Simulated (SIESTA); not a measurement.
TiSi:

```
CELL_PARAMETERS angstrom
3.61800 0.00000 0.00000
0.00000 6.49200 0.00000
0.00000 0.00000 4.97300
ATOMIC_POSITIONS crystal
Ti 0.00000 0.00000 0.00000
Ti 0.50000 0.00000 0.50000
Ti 0.50000 0.50000 0.50000
Ti 0.00000 0.50000 0.00000
Si 0.50000 0.71200 0.07800
Si 0.50000 0.28800 0.07800
Si 0.00000 0.23400 0.62500
Si 0.00000 0.76600 0.62500
```

* Program: SIESTA 5.4.2
* Task: single point
* Functional: PBEsol
* Potentials or basis: PseudoDojo 0.4 standard (PBEsol files)
* Basis: DZP (energy shift 0.003 Ry; two zetas on semicore shells)
* Grid cutoff: 800 Ry
* Energy shift: 0.003 Ry
* k mesh: 7 × 4 × 6
* Occupations: fermi-dirac, width 0.05 eV
* Spin: no spin polarisation

On this cell: pressure 13.6 GPa; largest force 3.456 eV/Å; band gap on the k mesh none (metal or under the smearing width).

The same run follows on a disturbed copy (atoms moved at random, drawn with an rms of 0.05 Å):

```
CELL_PARAMETERS angstrom
3.61800 0.00000 0.00000
0.00000 6.49200 0.00000
0.00000 0.00000 4.97300
ATOMIC_POSITIONS crystal
Ti 0.00121 0.99804 0.99041
Ti 0.48945 0.99941 0.50431
Ti 0.49078 0.50312 0.50187
Ti 0.00653 0.50121 0.00574
Si 0.49216 0.71213 0.07558
Si 0.50506 0.29297 0.08057
Si 0.98746 0.23365 0.62129
Si 0.00513 0.76055 0.63186
```

Q: What does the disturbed cell give?

A: The energy (extrapolated to zero smearing) moves by +35.9 meV/atom; pressure 14.6 GPa; largest force 3.941 eV/Å; band gap on the k mesh none (metal or under the smearing width).

Forces in eV/Å, atoms in the order of the input:
```
Ti  -0.187  0.506  2.983
Ti   0.393 -0.216 -0.891
Ti   0.264 -0.263  1.857
Ti  -0.877 -0.288 -0.342
Si   0.782  3.614 -0.430
Si   0.075 -3.915 -0.448
Si   0.047  1.773 -1.189
Si  -0.496 -1.213 -1.541
```

Stress tensor (GPa, compression positive):
```
15.78  0.83 -0.02
 0.83 26.57  0.03
-0.02  0.03  1.53
```

Caveats: the basis of atomic orbitals isn't converged, which shifts pressures, moduli and gaps; forces of over 1 eV/Å show positions far from the minimum, so gaps and moduli don't describe the material at rest (some runs).

Cost: two timed runs behind this (PBEsol single point; inputs of 8 atoms) took 11 min of wall time each, on one thread of Intel Xeon Platinum 8259CL (Skylake/Cascade Lake). Launch command: `siesta < TiSi.fdf > TiSi.out 2>&1`. The hosts were shared, so the times are rough.
